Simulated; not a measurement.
The system is LuB2Ru3.

```
CELL_PARAMETERS angstrom
5.43900 0.00000 0.00000
-2.71950 4.71031 0.00000
0.00000 0.00000 3.01600
ATOMIC_POSITIONS crystal
Lu 0.00000 0.00000 0.00000
Ru 0.00000 0.50000 0.50000
Ru 0.50000 0.50000 0.50000
Ru 0.50000 0.00000 0.50000
B 0.66667 0.33333 0.00000
B 0.33333 0.66667 0.00000
```

| Item | Value |
| --- | --- |
| Program | unnamed code |
| Task | single point |
| Functional | PBE |
| Potentials or basis | built-in PAW |
| Cutoff | 420 eV (not typed: the program's choice for these potentials) |
| k mesh | 6 × 6 × 9 |
| Occupations | fermi-dirac, width 0.05 eV |
| Spin | no spin polarisation |

On this cell: pressure 3.1 GPa; largest force under 0.003 eV/Å; band gap on the k mesh none (metal or under the smearing width).

The same run follows on a disturbed copy (atoms moved at random, drawn with an rms of 0.05 Å):

```xyz
6
Lattice="5.4390 0.0000 0.0000 -2.7195 4.7103 0.0000 0.0000 0.0000 3.0160" Properties=species:S:1:pos:R:3 pbc="T T T"
Lu    0.0331   -0.0106   -0.0399
Ru   -1.3238    2.3632    1.5453
Ru    1.3219    2.3713    1.5401
Ru    2.7596   -0.0055    1.5161
B     2.7381    1.5499    0.0660
B     0.0271    3.1681    0.0291
```

Task: What does the disturbed cell give?

Result: The energy (extrapolated to zero smearing) moves by +14.4 meV/atom; pressure 3.6 GPa; largest force 1.568 eV/Å; band gap on the k mesh none (metal or under the smearing width).

Forces in eV/Å, atoms in the order of the input:
```
Lu   0.022 -0.044  0.288
Ru  -0.872 -0.354 -0.052
Ru   1.377 -0.751 -0.023
Ru  -0.169  0.838  0.250
B   -0.106  0.411 -0.493
B   -0.252 -0.100  0.030
```

Stress tensor (GPa, compression positive):
```
 3.60 -0.30  0.05
-0.30  5.40 -0.07
 0.05 -0.07  1.92
```

Run times: of two timed runs behind this (PBE single point; inputs of 6 atoms), the shorter needed 4.6 s of wall time and the longer 51 s, on 2 threads of Arm Neoverse V1. Launch command: `dft run input.yaml --threads 2 --pin off --max-ram 5120MiB --backend cpu --events-out ev --progress --plain --runs-dir out`. The hosts were shared, and the program was a development build.
